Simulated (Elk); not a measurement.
The geometry is COD entry 1539528, unchecked; take it as a test cell.

A run on YS: DFT, PBE, all-electron APW+lo, Dirac cores, scalar-relativistic bands (Elk 11.2.3 with local patches). The input:

```
tasks
  0
  110
  115

xctype
  20

rgkmax
  8.0

gmaxvr
  16.0

lmaxapw
  10

lmaxo
  8

lmaxi
  3

nrmtscf
  2.0

nempty
  8

epspot
  1e-06

epsengy
  1e-05

maxscl
  60

hmaxvr
  6.0

swidth
  0.0005

mixtype
  0

beta0
  0.05

tforce
  .true.

sppath
  './'

avec
  0.00000000000 5.18474708183 5.18474708183
  5.18474708183 0.00000000000 5.18474708183
  5.18474708183 5.18474708183 0.00000000000

atoms
  2
  'Y.in'
  1
  0.500000000000 0.500000000000 0.500000000000   0.000 0.000 0.000
  'S.in'
  1
  0.000000000000 0.000000000000 0.000000000000   0.000 0.000 0.000

ngridk
  9 9 9
```

Total energy and RMS change of the potential by loop (first and last loops):

```json
{"loop": "1", "E (Ha)": "-3785.855019", "RMS ΔV (Ha)": "–"}
{"loop": "2", "E (Ha)": "-3785.821594", "RMS ΔV (Ha)": "2.58e-01"}
{"loop": "3", "E (Ha)": "-3785.788928", "RMS ΔV (Ha)": "2.44e-01"}
{"loop": "4", "E (Ha)": "-3785.757124", "RMS ΔV (Ha)": "2.32e-01"}
{"loop": "5", "E (Ha)": "-3785.726258", "RMS ΔV (Ha)": "2.20e-01"}
{"loop": "53", "E (Ha)": "-3785.120951", "RMS ΔV (Ha)": "1.86e-02"}
{"loop": "54", "E (Ha)": "-3785.117917", "RMS ΔV (Ha)": "1.77e-02"}
{"loop": "55", "E (Ha)": "-3785.115033", "RMS ΔV (Ha)": "1.68e-02"}
{"loop": "56", "E (Ha)": "-3785.112292", "RMS ΔV (Ha)": "1.60e-02"}
{"loop": "57", "E (Ha)": "-3785.109685", "RMS ΔV (Ha)": "1.52e-02"}
{"loop": "58", "E (Ha)": "-3785.107208", "RMS ΔV (Ha)": "1.44e-02"}
{"loop": "59", "E (Ha)": "-3785.104852", "RMS ΔV (Ha)": "1.37e-02"}
{"loop": "60", "E (Ha)": "-3785.102613", "RMS ΔV (Ha)": "–"}
```

Q: Did this run give a result to trust?

A: No. The loop stopped after 60 iterations without meeting its targets: with linear mixing, beta0 = 0.05 the potential settles too slowly.

The Elk run behind this (2 atoms in its input) lasted 2.4 min of wall time on one thread (processor not recorded).
